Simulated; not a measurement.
# MnN: enthalpy against pressure

MnN, F-43m, a = 4.202 Å. The structure is a Materials Project entry; whether it is the stable form wasn't checked. The program: PBEsol, PAW, 420 eV, Γ-centred 18×18×18 mesh on 2 atoms, Gaussian smearing 0.10 eV; no spin polarisation. Cell and atoms are relaxed at each pressure, and no other structure is tried, so the rows at high pressure may lie past a change of phase. y is the enthalpy over the state at zero pressure; there V0 = 9.277 Å³/atom. The pressures are the targets, met within 0.07 GPa.

```
P (GPa) y (eV/atom)
   -1.0      -0.0580
    0.0       0.0000
    1.0       0.0578
    4.0       0.2300
   12.0       0.6815
   25.0       1.3937
   50.0            ?
   90.0       4.6641
```

Question: Fit y = c1 P + c2 P² + c3 P³ to the other rows, say what c1 and c2 mean, and predict the missing value.

Answer: Least squares on the rows shown. y = 0.057843 P − 9.0315×10⁻⁵ P² + 2.6038×10⁻⁷ P³. Since dH/dP = V, c1 is V0: 0.057843 eV/GPa × 160.2 = 9.266 Å³ against 9.277; c2 = −V0/(2B0) gives B0 = 320 GPa, where a Birch–Murnaghan fit to the volumes of the same runs (not shown) gives 295 GPa: a cubic over this range folds the higher terms into c2. At P = 50.0 the fit asked for gives 2.6989 eV/atom. The run gave 2.7015 eV/atom, so the fit is 0.0026 eV/atom too low, 0.055 % of the span of the series, against an rms of 0.00005 eV/atom on the fitted rows. With a term in P⁴ added, a fit to the same known rows predicts 2.7028 eV/atom, a smaller miss on the other side.

Run times: 8 of the runs behind this (inputs of 2 atoms) needed 13 to 47 s of wall time each (median 35 s), on 1 to 2 threads of AMD EPYC 9R14 (Zen 4), where recorded. For example: PBEsol cell relaxation, 13 s on 2 threads. Some hosts were shared, and the program was a development build.
